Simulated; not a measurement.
C2H4 on the (001) surface of MoS2, space group R3m (No. 160) (top face towards +c; held atoms: 1, 2, 3, 4), one molecule per 34.4 Å². Starting structure (upright, lowest atom H over a top S site; the molecule's atoms stand last):

```yaml
crystal:
  lattice:
    - [6.30590, 0.00000, 0.00000]
    - [-3.15295, 5.46107, 0.00000]
    - [0.00000, 0.00000, 23.55143]
  atoms:
    - { symbol: S, position: [0.66667, 0.33333, 0.33968] }
    - { symbol: S, position: [0.66667, 0.83333, 0.33968] }
    - { symbol: S, position: [0.16667, 0.33333, 0.33968] }
    - { symbol: S, position: [0.16667, 0.83333, 0.33968] }
    - { symbol: Mo, position: [0.33333, 0.16667, 0.40626] }
    - { symbol: Mo, position: [0.33333, 0.66667, 0.40626] }
    - { symbol: Mo, position: [0.83333, 0.16667, 0.40626] }
    - { symbol: Mo, position: [0.83333, 0.66667, 0.40626] }
    - { symbol: S, position: [0.66667, 0.33333, 0.47284] }
    - { symbol: S, position: [0.66667, 0.83333, 0.47284] }
    - { symbol: S, position: [0.16667, 0.33333, 0.47284] }
    - { symbol: S, position: [0.16667, 0.83333, 0.47284] }
    - { symbol: C, position: [0.59297, 0.43075, 0.65064] }
    - { symbol: C, position: [0.59297, 0.43075, 0.59413] }
    - { symbol: H, position: [0.51926, 0.52817, 0.67385] }
    - { symbol: H, position: [0.66667, 0.33333, 0.67385] }
    - { symbol: H, position: [0.66667, 0.33333, 0.57092] }
    - { symbol: H, position: [0.51926, 0.52817, 0.57092] }
```

Computed with an electronic-structure code, DFT PBE+D3(BJ), scalar-relativistic, plane waves, PAW. Plane waves to 420 eV, a k mesh through Γ of 3×3×1 on the computed 18-atom cell and Gaussian smearing (0.05 eV); no spin polarisation. A dipole correction removes the field between periodic images along c.

E_ads is per molecule, from the clean relaxed slab and the free relaxed molecule; negative means bound; no zero-point or thermal terms, forces under 0.04 eV/Å, and the free molecule is spin-polarised where open-shell. Heights count from the highest slab atom.

Q: How strongly does it adsorb?

A: -0.17 eV.

Q: Does the molecule survive, and how close does it come to the surface?

A: It stays whole. Its lowest atom lies 2.50 Å over the highest slab atom; shortest contacts H–S 2.85 Å.

Q: How does the dipole along +c change?

A: The dipole changes by +0.011 e·Å a cell.

Each end is the local minimum that its start leads to.

Wall-clock times, where recorded: PBE+D3(BJ) single point (3 runs, 6 to 18 atoms), 1.6 to 10 s each on 4 threads; PBE+D3(BJ) cell relaxation (3 atoms), 31 s on one thread; PBE+D3(BJ) relaxation (4 runs, 6 to 18 atoms), 10 s to 9.7 min each on 4 threads. They ran on various Arm Neoverse and Intel Xeon processors. Launch command of the longest: `dft run input.yaml --threads 4 --pin off --max-ram 10240MiB --backend cpu --events-out ev --progress --plain --runs-dir out`. This isn't a like-for-like benchmark. The hosts were shared with other jobs. The program was a development build.
